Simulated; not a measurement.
input.yaml

```yaml
crystal:
  lattice:
    - [3.4911370648, 0.0, 0.0]
    - [-1.7455685324, 3.1278788711, 0.0455952584]
    - [0.0, 0.08570442, 5.72020697]
  atoms:
    - { symbol: Mg, position: [-0.0047240089, -0.0094480178, 0.0040925786] }
    - { symbol: Cl, position: [0.3348447512, 0.6696895025, 0.2304235098] }
    - { symbol: Cl, position: [0.6698792577, 0.3397585153, 0.7654839115] }
basis:
  ecutwfc: 420
kpoints:
  mp_grid: { grid: [9, 9, 4] }
hamiltonian:
  xc: pbesol
scf:
  occupations: { method: gaussian, width: 0.02 }
output:
  forces: true
  stress: true
  eigenvalues: true
```

Launched with
```bash
dft run input.yaml --threads 1 --pin off --max-ram 1331MiB --backend cpu --events-out ev --progress --plain --runs-dir out
```

Computed with DFT PBEsol, scalar-relativistic, plane waves, PAW.

Abridged output:

```
Pseudopotentials: kind: paw
Pseudopotential: Mg, paw, valence charge 10, recommended cutoff 420 eV (normal)
Pseudopotential: Cl, paw, valence charge 7, recommended cutoff 420 eV (normal)
Functional definition: PBEsol
Crystal: 3 atoms, lattice volume = 62.450 Å³
Basis set: ecut = 420 eV, 1197 PW (Γ), exchange–correlation on 48×48×80 points (8 copies of the dense FFT grid, shifted against one another)
Bands: 16, of which v1, the nominal top of the filled ones, is band 12 counted from 1 (11 counted from 0)
Symmetry: 2 space group operations
Space group: Cm (ITA 8), of the structure as read, at distance tolerance 4.0e-5 Å
k-points: 95 of 324 (time reversal used)
Initial density: superposition of atomic densities (neutral atoms: chi_scale 0, normalization atom), corrected by the library's trained network
Initial wavefunctions: pseudopotential atomic-orbital guess
Functional: x = pbesol(κ = 0.804, μ = 0.12345679), c = pbesol(β = 0.046)
SCF iter   1: F=—  HF=-4039.205404 eV  |F-HF|=—  |Δ(HF+E_count)|=         —  Δρ=4.06e-3  dr2=1.35e-2  ethr=1.77e-3  ⟨swp⟩=7.7  Hψ=8626  notcnv=0
SCF iter   2: F=—  HF=-4039.201109 eV  |F-HF|=—  |Δ(HF+E_count)|=   4.30e-3  Δρ=1.68e-3  dr2=2.08e-3  ethr=5.62e-5  ⟨swp⟩=2.9  Hψ=3396  notcnv=0
SCF iter   3: F=—  HF=-4039.200712 eV  |F-HF|=—  |Δ(HF+E_count)|=   3.97e-4  Δρ=3.79e-4  dr2=5.62e-5  ethr=8.68e-6  ⟨swp⟩=2.0  Hψ=2487  notcnv=0
SCF iter   4: F=—  HF=-4039.200750 eV  |F-HF|=—  |Δ(HF+E_count)|=   3.81e-5  Δρ=5.62e-5  dr2=1.63e-6  ethr=2.34e-7  ⟨swp⟩=2.7  Hψ=2295  notcnv=0
SCF iter   5: F=—  HF=-4039.200752 eV  |F-HF|=—  |Δ(HF+E_count)|=   1.77e-6  Δρ=1.56e-5  dr2=1.66e-7  ethr=6.80e-9  ⟨swp⟩=2.0  Hψ=2611  notcnv=0
SCF iter   6: F=-4039.200752 eV  HF=-4039.200752 eV  |F-HF|=2.32e-8  |Δ(HF+E_count)|=   4.88e-7  Δρ=3.62e-6  dr2=1.13e-8  ethr=4.17e-10  ⟨swp⟩=6.0  Hψ=6792  notcnv=0
SCF 1 converged in 6 iterations: F = -4039.200752 eV  dr2 = 1.13e-8
SCF converged after 6 iterations
Free energy (F): -4039.200752 eV
Harris-Foulkes:  -4039.200752 eV  (|F-HF|=2.32e-8)
Internal energy: -4039.200752 eV  (E = F + TS)
E sigma→0 (E₀):  -4039.200752 eV
Fermi energy:    5.714996 eV
--- Per-component energies (eV) ---
  E_band       = -391.588748
  E_kinetic    = 401.682681
  E_local      = -2370.561336  (includes V_loc(G=0)·N_el)
  E_nonlocal   = 153.873890
  E_hartree    = 863.575413
  E_xc         = -242.492476
  E_vxc        = -282.440460  (∫ρ·V_xc dr)
  E_paw        = -1564.894937  (= ΣΔE_a)
  E_vpaw       = -21.296144  (= ΣTr[D̂ρ^β])
  E_aug_tail   = 0.000185  (compensation charges beyond the density's cutoff)
  E_ewald      = -1280.599898
  E_core_change = 0.215726  (= ΣΔE_core)
  E_smearing   =  0.000000  (= −TS)
--- Forces (eV/Å), atoms counted from 1 ---
  atom   1  Mg     0.00000000     0.26094854    -0.38549447
  atom   2  Cl     0.00000000    -0.31016613     0.66511633
  atom   3  Cl     0.00000000     0.04921624    -0.27961758
--- Stress (GPa, compression-positive) ---
        5.436525       0.000000       0.000000
        0.000000       2.660911      -1.296539
        0.000000      -1.296539       4.259002
  P = ⅓ Tr σ = 4.1188 GPa (41.188 kbar)
--- Band table (eV; the first three rows and the last of 95) ---
  k-point 0: bands = ["-70.1322", "-37.0846", "-37.0742", "-37.0729", "-11.3666", "-10.3115", "-0.7300", "1.9224", "2.0122", "2.5312", "2.6067", "2.8537", "8.5763", "9.7351", "12.7393", "13.3165"]
  k-point 1: bands = ["-70.1322", "-37.0846", "-37.0742", "-37.0729", "-11.2999", "-10.4066", "-0.3794", "1.9453", "2.0426", "2.2659", "2.5118", "2.5734", "9.1179", "9.8212", "12.6365", "13.2049"]
  k-point 2: bands = ["-70.1322", "-37.0846", "-37.0742", "-37.0729", "-11.2165", "-10.5179", "0.1745", "1.5129", "1.9794", "2.0773", "2.4791", "2.5356", "9.7102", "9.8940", "12.5681", "13.1327"]
  k-point 94: bands = ["-70.1317", "-37.0850", "-37.0815", "-37.0749", "-10.5479", "-10.1650", "-0.6048", "-0.2126", "0.7039", "1.4169", "1.9962", "2.2679", "10.6672", "11.0513", "12.2412", "12.7447"]
```

The run converged.

 The cell holds layers, and where no dispersion correction was added their binding is poorly described.

Cost: the PBEsol single point behind this (3 atoms in its input) took 13 s of wall time on one thread (processor not recorded). The program was a development build.
